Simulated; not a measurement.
**PdPt: the effect of functional**

The system is PdPt.

```
Pt Pd
1.0
     1.35516    0.78240    4.46727
    -1.35516    0.78240    4.46727
     0.00000   -1.56480    4.46727
Pt Pd
1 1
Cartesian
  0.0000 0.0000 6.7009
  0.0000 0.0000 0.0000
```

The cell comes from a database or a generator and needn't be the stable form of this composition.

The cell isn't the ideal one: volume scaled by 0.94.

Alike in all runs:

* Program: an electronic-structure code
* Task: single point
* Potentials or basis: built-in PAW
* k mesh: 11 × 11 × 11
* Occupations: fermi-dirac, width 0.05 eV
* Spin: no spin polarisation

| functional | cutoff | pressure (GPa) |
| --- | --- | --- |
| LDA | 420 eV (not typed: the program's choice for these potentials) | 4.0 |
| PBEsol | 420 eV (not typed: the program's choice for these potentials) | 10.1 |
| r2SCAN | 500 eV (not typed: the program's choice for these potentials) | ? |

What does the run with functional r2SCAN give?

Pressure 15.5 GPa.

Caveats: the PAW data sets come from PBE, with cores solved anew for the run's functional, which leaves a small shift of forces and pressure.

Wall-clock times with 2 atoms in the input: PBEsol single point, 3.9 s; LDA single point, 5.5 s; r2SCAN single point, 10 s. They ran on one thread of Intel Xeon at 2.3 GHz. The times give a sense of scale, and aren't a controlled comparison. The hosts were shared, so the times are rough. The program was a development build.
